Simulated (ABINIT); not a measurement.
The system is Ta2C.

```
Ta C
1.0
     3.10590    0.00000    0.00000
    -1.55295    2.68979    0.00000
     0.00000    0.00000    4.94640
Ta C
2 1
Direct
  0.66667 0.33333 0.74799
  0.33333 0.66667 0.25201
  0.00000 0.00000 0.00000
```

Base run:

* Program: ABINIT 10.8.3 (patched build)
* Functional: PBE
* Potentials or basis: JTH PAW PBE v2.0
* Cutoff: 626 eV
* k mesh: 10 × 10 × 6
* Occupations: fermi-dirac, width 0.05 eV
* Spin: no spin polarisation

Its results: band gap on the k mesh none (metal or under the smearing width); pressure 3.7 GPa; largest force 0.222 eV/Å.

Task: After a change of settings the same cell gave: band gap on the k mesh none (metal or under the smearing width); pressure -8.3 GPa; largest force 0.110 eV/Å. Which change was it?
A. functional from PBE to LDA
B. functional from PBE to RPBE
C. functional from PBE to WC
D. functional from PBE to r2SCAN

Result: A.

LDA binds more tightly than PBE, so the same cell stands under less pressure.

Caveats: the PAW data sets were made with another functional, which shifts forces and pressure a little (some runs).

Run times: 11 timed runs behind this (inputs of 3 atoms) took 85 s to 5.1 min of wall time each (median 95 s), on one thread of Arm Neoverse V1. Among them: LDA single point, 85 s; r2SCAN single point, 5.1 min. Launch command: `abinit run.abi > log 2>&1`. The times give a sense of scale, and aren't a controlled comparison. The hosts were shared with other jobs.
